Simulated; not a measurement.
# K2ZnH8N4: 41K nuclear quadrupole resonance

Cell: a Materials Project structure (computed, not necessarily an observed phase), taken as it stands.

Space group P-1 (No. 2); a = 6.9321, b = 7.5002, c = 8.1304 Å, α = 71.96°, β = 84.18°, γ = 64.18°.

| site | Wyckoff | site symmetry | x | y | z |
| --- | --- | --- | --- | --- | --- |
| K1 | 2i | 1 | 0.7483 | 0.5024 | 0.8606 |
| K3 | 2i | 1 | 0.6936 | 0.5742 | 0.3124 |
| Zn | 2i | 1 | 0.7766 | 0.1068 | 0.2350 |
| H7 | 2i | 1 | 0.9195 | 0.7988 | 0.9162 |
| H9 | 2i | 1 | 0.9042 | 0.8335 | 0.7128 |
| H11 | 2i | 1 | 0.5159 | 0.1022 | 0.0513 |
| H13 | 2i | 1 | 0.7136 | 0.1121 | 0.9370 |
| H15 | 2i | 1 | 0.6834 | 0.1645 | 0.5218 |
| H17 | 2i | 1 | 0.4866 | 0.1403 | 0.4593 |
| H19 | 2i | 1 | 0.9036 | 0.2071 | 0.6466 |
| H21 | 2i | 1 | 0.9057 | 0.7444 | 0.4524 |
| N23 | 2i | 1 | 0.9875 | 0.2460 | 0.1838 |
| N25 | 2i | 1 | 0.5988 | 0.1928 | 0.0108 |
| N27 | 2i | 1 | 0.5751 | 0.2256 | 0.4190 |
| N29 | 2i | 1 | 0.9567 | 0.7867 | 0.3290 |

One atom of each set is listed.

The numbers come from a DFT calculation (PBE, plane waves and PAW, scalar-relativistic, 420 eV cutoff, Γ-centred 5×5×4 k-points, Fermi–Dirac smearing 0.02 eV).

41K: I = 3/2, Q = 73.40 mb (year-2017 value). Static lattice, zero field.

Task: At which frequencies do the 41K NQR lines lie?

Result: For I = 3/2 there is one line, ν = (|C_Q|/2)(1 + η²/3)^½.

```tsv
site	atoms	V_zz (10²¹ V/m²)	C_Q (MHz)	η	line frequencies (MHz)
K1	2	-0.93	-1.65	0.53	0.862
K3	2	1.56	2.76	0.66	1.48
```

Task: And for K-39 (I = 3/2, Q = 60.30 mb) on K3?

Result: C_Q scales with Q to 2.27 MHz, with lines at 1.21 MHz.

The run behind this (30 atoms in its input) took 1.9 min of wall time on one thread of Intel Xeon Platinum 8488C (Sapphire Rapids). Command: `dft run input.yaml --threads 1 --pin off --max-ram 3072MiB --backend cpu --events-out ev --progress --plain --runs-dir out`. The host was shared, so the time is rough. The program was a development build.
